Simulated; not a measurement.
# InTe: strong compression

An exercise on one series of results from a longer session: the logs are not shown, and one member is left open.

Computed with an electronic-structure code (DFT, r2SCAN, PAW with the program's default frozen-core files, scalar-relativistic, unless a step's input says otherwise).

## The system as given

It takes space group Fm-3m (No. 225, cubic). Conventional cell: a = 6.160 Å, b = 6.160 Å, c = 6.160 Å, α = 90.00°, β = 90.00°, γ = 90.00°. In (site symmetry m-3m) has 6 Te at 3.08 Å as nearest neighbours. Around Te (site symmetry m-3m) lie 6 In at 3.08 Å.

Structure file:

```cif
data_structure
_symmetry_space_group_name_H-M 'Fm-3m'
_symmetry_Int_Tables_number 225
_cell_length_a 6.1600
_cell_length_b 6.1600
_cell_length_c 6.1600
_cell_angle_alpha 90.000
_cell_angle_beta 90.000
_cell_angle_gamma 90.000
_cell_volume 233.74
loop_
_atom_site_label
_atom_site_type_symbol
_atom_site_symmetry_multiplicity
_atom_site_Wyckoff_symbol
_atom_site_fract_x
_atom_site_fract_y
_atom_site_fract_z
_atom_site_occupancy
In1 In 4 a 0.00000 0.00000 0.00000 1
Te1 Te 4 b 0.50000 0.00000 0.00000 1
```

The file gives the conventional cell by its symmetry; the runs use the cell typed in the input.

Whether this phase is the stable one at these pressures isn't tested.

Atoms are numbered in the order of the input: In1, Te2.

The first run:

Input file input.yaml:

```yaml
crystal:
  lattice:
    - [0.0, 3.08, 3.08]
    - [3.08, 0.0, 3.08]
    - [3.08, 3.08, 0.0]
  atoms:
    - { symbol: In, position: [0.0, 0.0, 0.0] }
    - { symbol: Te, position: [0.5, 0.5, 0.5] }
kpoints:
  mp_grid: { grid: [10, 10, 10] }
scf:
  occupations: { method: fermi_dirac, width: 0.05 }
hamiltonian:
  xc: r2scan
  pseudopotentials: { kind: paw }
output:
  forces: true
  stress: true
relax:
  f_tol: 0.01
  max_steps: 30
```

Started as:

```sh
dft run input.yaml --threads 1 --pin off --max-ram 2048MiB --backend cpu --events-out ev --progress --plain --runs-dir out
```

Among the steps run: Atoms relaxed at the given volume, PAW; Volume scaled by 1, PAW; Atoms relaxed at 0.8 of the volume, PAW; Volume scaled by 0.8, PAW; Atoms relaxed at 0.75 of the volume, PAW; Volume scaled by 0.75, PAW; Atoms relaxed at 0.65 of the volume, PAW; Volume scaled by 0.65, PAW.

One of the session's tables, all rows but one given; the rest of the session is left out.

```
method  volume over the first  volume (Å³/atom)  pressure (GPa)
   PAW                      1                 ?               ?
   PAW                    0.8            23.374           22.35
   PAW                   0.75            21.914           32.77
   PAW                   0.65            18.992           66.64
```

Estimate the missing values for PAW, 1.

The run gave: volume (Å³/atom): 29.218; pressure (GPa): 1.68. In the column «volume (Å³/atom)» it is the highest.

Caveats from the session: Warnings in the runs' records: stress scf threshold loose, gradients without spin orbit.

Cost: 8 timed runs behind this (inputs of 2 atoms) took 7.8 to 13 s of wall time each (median 10 s), on one thread of Intel Xeon Platinum 8259CL (Skylake/Cascade Lake). The hosts were shared, so the times are rough. The program was a development build.
